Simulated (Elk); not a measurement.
A run of Elk 11.2.3 (patched build) is set up as follows.

Contents of elk.in:

```
tasks
  0
  33
  43
  53

xctype
  20

rgkmax
  10.0

gmaxvr
  20.0

lmaxapw
  10

lmaxo
  10

nrmtscf
  1.5

nxlo
  2

lorbcnd
  .true.

nempty
  8

epspot
  1e-06

epsengy
  1e-05

maxscl
  120

stype
  3

swidth
  0.001837466

tforce
  .true.

plot3d
  0 0 0
  1 0 0
  0 1 0
  0 0 1
  14 14 11

tshift
  .false.

sppath
  './'

avec
  5.04860365291 0.00000000000 0.00000000000
  0.00000000000 5.04860365291 0.00000000000
  0.00000000000 0.00000000000 4.02867311002

atoms
  2
  'O.in'
  1
  0.5000000000 0.5000000000 0.5000000000   0.000 0.000 0.000
  'Li.in'
  1
  0.0000000000 0.0000000000 0.0000000000   0.000 0.000 0.000

ngridk
  10 10 12
```

The input O.in:

```
 'O'                                        : spsymb
 'oxygen'                                   : spname
  -8.00000                                  : spzn
   29165.12205                              : spmass
  0.707107E-06    1.8000    30.4661    300    : rminsp, rmt, rmaxsp, nrmt
   4                                        : nstsp
   1   0   1   2.00000  T                   : nsp, lsp, ksp, occsp, spcore
   2   0   1   2.00000  F
   2   1   1   2.00000  F
   2   1   2   2.00000  F
   1                                        : apword
    0.1500   0  F                           : apwe0, apwdm, apwve
   0                                        : nlx
   3                                        : nlorb
   0   2                                    : lorbl, lorbord
    0.1500   0  F                           : lorbe0, lorbdm, lorbve
    0.1500   1  F
   1   2                                    : lorbl, lorbord
    0.1500   0  F                           : lorbe0, lorbdm, lorbve
    0.1500   1  F
   0   2                                    : lorbl, lorbord
    0.1500   0  F                           : lorbe0, lorbdm, lorbve
   -0.8727   0  T
```

Li.in

```
 'Li'                                       : spsymb
 'lithium'                                  : spname
  -3.00000                                  : spzn
   12652.66898                              : spmass
  0.115470E-05    1.8000    55.0825    300    : rminsp, rmt, rmaxsp, nrmt
   2                                        : nstsp
   1   0   1   2.00000  F                   : nsp, lsp, ksp, occsp, spcore
   2   0   1   1.00000  F
   1                                        : apword
    0.1500   0  F                           : apwe0, apwdm, apwve
   0                                        : nlx
   3                                        : nlorb
   0   2                                    : lorbl, lorbord
    0.1500   0  F                           : lorbe0, lorbdm, lorbve
    0.1500   1  F
   1   2                                    : lorbl, lorbord
    0.1500   0  F                           : lorbe0, lorbdm, lorbve
    0.1500   1  F
   0   2                                    : lorbl, lorbord
    0.1500   0  F                           : lorbe0, lorbdm, lorbve
   -1.8784   0  T
```

Potentials or basis: APW+lo converged.

Launch:

```bash
$ OMP_NUM_THREADS=2 elk
```

Estimate the density of states at the Fermi level.

1.11 states/eV per cell.

Predict the band gap on the k mesh.

none (metal or under the smearing width).

Caveat: an odd number of electrons without spin polarisation forces a metal; a magnetic or distorted state may lie lower.

The PBE single point behind this (2 atoms in its input) took 2.4 min of wall time on 2 threads of Arm Neoverse V1. The host was shared with other jobs.
